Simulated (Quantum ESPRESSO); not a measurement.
# MnRh (P4/mmm) in Quantum ESPRESSO: notebook, part 2 of 2

Quantum ESPRESSO 7.5.

**4. Single point, LDA, collinear spin, ferromagnetic start, 13.47 Å³/atom**

The input, pw.in:

```
&CONTROL
  calculation = 'scf'
  prefix = 'pwscf'
  outdir = './tmp'
  pseudo_dir = './pseudo'
  tprnfor = .true.
  tstress = .true.
  disk_io = 'nowf'
/
&SYSTEM
  ibrav = 0
  nat = 2
  ntyp = 2
  ecutwfc = 45
  ecutrho = 360
  nbnd = 25
  occupations = 'smearing'
  smearing = 'fd'
  degauss = 0.00367493
  nspin = 2
  starting_magnetization(1) = 0.04
  starting_magnetization(2) = 0.2667
/
&ELECTRONS
  conv_thr = 4d-10
  electron_maxstep = 120
  mixing_beta = 0.3
/
ATOMIC_SPECIES
Rh   102.9055 rh_lda_v1.4.uspp.F.UPF
Mn    54.9380 mn_lda_v1.5.uspp.F.UPF
CELL_PARAMETERS angstrom
   2.7602785536    0.0000000000    0.0000000000
   0.0000000000    2.7602785536    0.0000000000
   0.0000000000    0.0000000000    3.5361066626
ATOMIC_POSITIONS crystal
Rh     0.5000000000    0.5000000000    0.5000000000
Mn     0.0000000000    0.0000000000    0.0000000000
K_POINTS automatic
10 10 8 0 0 0
```

Launch:

```console
> OMP_NUM_THREADS=1 mpirun -n 2 pw.x -nk 2 -in pw.in > pw.out
```

It took 40 s on 2 MPI ranks of Intel Xeon Platinum 8488C (Sapphire Rapids), shared host; peak memory 0.34 GiB.

It converged, with:

```yaml
Free_energy: -5204.4780 eV
Pressure: -14.3 GPa
Band_gap_on_the_k_mesh: none (metal or under the smearing width)
Net_moment: 2.99 μB per cell
Absolute_moment: 3.11 μB per cell
Site_moments: Rh +0.04; Mn +2.88 μB
Valence_electrons_inside_the_program's_atomic_spheres: Rh 13.06; Mn 13.55
```

**5. Single point, LDA, collinear spin, ferromagnetic start, 13.75 Å³/atom**

Changes to pw.in since step 4:

```diff
@@ -32,5 +32,5 @@
 CELL_PARAMETERS angstrom
-   2.7602785536    0.0000000000    0.0000000000
-   0.0000000000    2.7602785536    0.0000000000
-   0.0000000000    0.0000000000    3.5361066626
+   2.7789296501    0.0000000000    0.0000000000
+   0.0000000000    2.7789296501    0.0000000000
+   0.0000000000    0.0000000000    3.5600000000
 ATOMIC_POSITIONS crystal
```

Launch:

```console
> OMP_NUM_THREADS=1 mpirun -n 2 pw.x -nk 2 -in pw.in > pw.out
```

It took 41 s on 2 MPI ranks of Intel Xeon Platinum 8488C (Sapphire Rapids), shared host; peak memory 0.36 GiB.

Results (log left out):

```yaml
Free_energy: -5204.4257 eV
Pressure: -16.6 GPa
Band_gap_on_the_k_mesh: none (metal or under the smearing width)
Net_moment: 3.14 μB per cell
Absolute_moment: 3.25 μB per cell
Site_moments: Rh +0.05; Mn +3.00 μB
Valence_electrons_inside_the_program's_atomic_spheres: Rh 13.09; Mn 13.56
```

**6. Single point, LDA, collinear spin, ferromagnetic start, 14.02 Å³/atom**

Changes to pw.in since step 5:

```diff
@@ -32,5 +32,5 @@
 CELL_PARAMETERS angstrom
-   2.7789296501    0.0000000000    0.0000000000
-   0.0000000000    2.7789296501    0.0000000000
-   0.0000000000    0.0000000000    3.5600000000
+   2.7973336941    0.0000000000    0.0000000000
+   0.0000000000    2.7973336941    0.0000000000
+   0.0000000000    0.0000000000    3.5835768460
 ATOMIC_POSITIONS crystal
```

Potentials or basis: GBRV 1.5 LDA.

Launch:

```console
> OMP_NUM_THREADS=1 mpirun -n 2 pw.x -nk 2 -in pw.in > pw.out
```

Run time: 43 s. Hardware: 2 MPI ranks of Intel Xeon Platinum 8488C (Sapphire Rapids), shared host; peak memory 0.36 GiB.

Results (log left out):

* Free energy: -5204.3656 eV
* Pressure: -18.8 GPa
* Band gap on the k mesh: none (metal or under the smearing width)
* Net moment: 3.25 μB per cell
* Absolute moment: 3.36 μB per cell
* Site moments: Rh +0.06; Mn +3.10 μB
* Valence electrons inside the program's atomic spheres: Rh 13.13; Mn 13.57

**7. Single point, LDA, collinear spin, ferromagnetic start, 14.30 Å³/atom**

Changes to pw.in since step 6:

```diff
@@ -32,5 +32,5 @@
 CELL_PARAMETERS angstrom
-   2.7973336941    0.0000000000    0.0000000000
-   0.0000000000    2.7973336941    0.0000000000
-   0.0000000000    0.0000000000    3.5835768460
+   2.8154987076    0.0000000000    0.0000000000
+   0.0000000000    2.8154987076    0.0000000000
+   0.0000000000    0.0000000000    3.6068474776
 ATOMIC_POSITIONS crystal
```

Launch:

```console
> OMP_NUM_THREADS=1 mpirun -n 2 pw.x -nk 2 -in pw.in > pw.out
```

It took 40 s on 2 MPI ranks of Intel Xeon Platinum 8488C (Sapphire Rapids), shared host; peak memory 0.36 GiB.

It converged, with:

- Free energy: -5204.2981 eV
- Pressure: -20.8 GPa
- Band gap on the k mesh: none (metal or under the smearing width)
- Net moment: 3.35 μB per cell
- Absolute moment: 3.45 μB per cell
- Site moments: Rh +0.07; Mn +3.19 μB
- Valence electrons inside the program's atomic spheres: Rh 13.16; Mn 13.58

**8. Single point, LDA, collinear spin, ferromagnetic start, 14.57 Å³/atom**

Changes to pw.in since step 7:

```diff
@@ -32,5 +32,5 @@
 CELL_PARAMETERS angstrom
-   2.8154987076    0.0000000000    0.0000000000
-   0.0000000000    2.8154987076    0.0000000000
-   0.0000000000    0.0000000000    3.6068474776
+   2.8334323039    0.0000000000    0.0000000000
+   0.0000000000    2.8334323039    0.0000000000
+   0.0000000000    0.0000000000    3.6298216478
 ATOMIC_POSITIONS crystal
```

Launch:

```console
> OMP_NUM_THREADS=1 mpirun -n 2 pw.x -nk 2 -in pw.in > pw.out
```

Wall time 43 s (2 MPI ranks of Intel Xeon Platinum 8488C (Sapphire Rapids), shared host); peak memory 0.36 GiB.

Results (log left out):

```
Free energy                                           : -5204.2244 eV
Pressure                                              : -22.5 GPa
Band gap on the k mesh                                : none (metal or under the smearing width)
Net moment                                            : 3.45 μB per cell
Absolute moment                                       : 3.55 μB per cell
Site moments                                          : Rh +0.08; Mn +3.28 μB
Valence electrons inside the program's atomic spheres : Rh 13.20; Mn 13.59
```

**9. Equation of state, LDA, collinear spin, ferromagnetic start**

Potentials or basis: GBRV 1.5 LDA.

No new run: the results of the series are fitted here.

Results:

```
Equilibrium volume : outside the volumes run
```

Energy against volume, from the lowest point:
```tsv
volume (Å³/atom)	energy (meV/atom)
12.921	0.00
13.196	29.83
13.471	52.39
13.746	78.53
14.021	108.60
14.296	142.32
14.571	179.16
```
